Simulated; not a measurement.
The system is W.

```
CELL_PARAMETERS angstrom
2.80966 0.00000 0.00000
0.00000 4.86387 0.00000
0.00000 0.00000 4.92370
ATOMIC_POSITIONS crystal
W 0.79317 0.93684 0.75000
W 0.20683 0.43684 0.75000
W 0.20683 0.06316 0.25000
W 0.79317 0.56316 0.25000
```

This isn't the form of W at room conditions, which is bcc.

Base run:

* Program: an electronic-structure code
* Functional: r2SCAN
* Potentials or basis: all-electron LAPW, scalar-relativistic
* Cutoff: 276 eV (chosen from the basis error)
* Basis error allowed: 0.002 eV/atom
* k mesh: 9 × 6 × 6
* Occupations: fermi-dirac, width 0.05 eV
* Spin: no spin polarisation

Its results: pressure -6.9 GPa; largest force 0.150 eV/Å.

Problem. The run is repeated on the same cell with these changes: functional from r2SCAN to PBEsol. What comes out?

Solution. Pressure -10.6 GPa; largest force 0.070 eV/Å.

Timing: of two timed runs behind this (inputs of 4 atoms), the shorter took 1.7 min of wall time and the longer 1.8 min, on 2 threads of Arm Neoverse V2. The hosts were shared, and the program was a development build.
